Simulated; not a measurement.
## SbPbClO2, a database entry at a rescaled volume

```yaml
crystal:
  lattice:
    - [5.64791, 0.00000, 0.00000]
    - [2.82396, -6.17158, 0.00000]
    - [0.00000, 0.00000, -5.49167]
  atoms:
    - { symbol: Pb, position: [0.38120, 0.23760, 0.75000] }
    - { symbol: Pb, position: [0.61880, 0.76240, 0.25000] }
    - { symbol: Sb, position: [0.07950, 0.84100, 0.75000] }
    - { symbol: Sb, position: [0.92050, 0.15900, 0.25000] }
    - { symbol: O, position: [0.21830, 0.00000, 0.00000] }
    - { symbol: O, position: [0.78170, 0.00000, 0.50000] }
    - { symbol: O, position: [0.78170, 0.00000, 0.00000] }
    - { symbol: O, position: [0.21830, 0.00000, 0.50000] }
    - { symbol: Cl, position: [0.74580, 0.50840, 0.75000] }
    - { symbol: Cl, position: [0.25420, 0.49160, 0.25000] }
```

Method: PBE, no spin polarisation; PAW, plane waves to 420 eV, 5×5×5 Γ-centred mesh, methfessel-paxton occupations (width 0.0237 eV), atoms fixed.

Problem. What do density and ELF say about some of the short contacts?

Solution. Sb–O at 2.09 Å: least valence density 0.66 e/Å³ and ELF 0.29 there. O–O at 2.47 Å: least valence density 0.25 e/Å³ and ELF 0.09 there, a closed-shell (ionic or weak) contact. Pb–O at 2.56 Å: least valence density 0.27 e/Å³ and ELF 0.15 there, a closed-shell (ionic or weak) contact. Both are smooth PAW fields, read partly inside the augmentation spheres.

Problem. What is the formation energy?

Solution. -1.28 eV an atom against the elements' usual phases (free molecules for gases, crystals otherwise, with no correction for O₂ or N₂), so it is bound against them; other compounds may still compete. Relaxing would lower it.

Problem. Give the Bader charges.

Solution. Bader charges in e: Sb +1.85, Pb +1.35, Cl -0.73, O -1.23. In the mean Sb gives up most and O takes most.

Problem. Metal or insulator? Give the gap.

Solution. The gap is 1.88 eV, direct at the points sampled.

Problem. Which orbitals make up the band edges?

Solution. Within 0.7 eV of the edges, the states project mainly on O p (41 %), Sb s (18 %) and Cl p (17 %) below the gap and on Pb p (49 %) and Sb p (21 %) above it.

Origin: a database entry at a rescaled volume. Caveats: no spin-orbit coupling, which can shift this gap by tenths of an eV.

Time and hardware: the run behind this (10 atoms in its input) needed 66 s (wall time) on one thread (processor not recorded). The program was a development build.
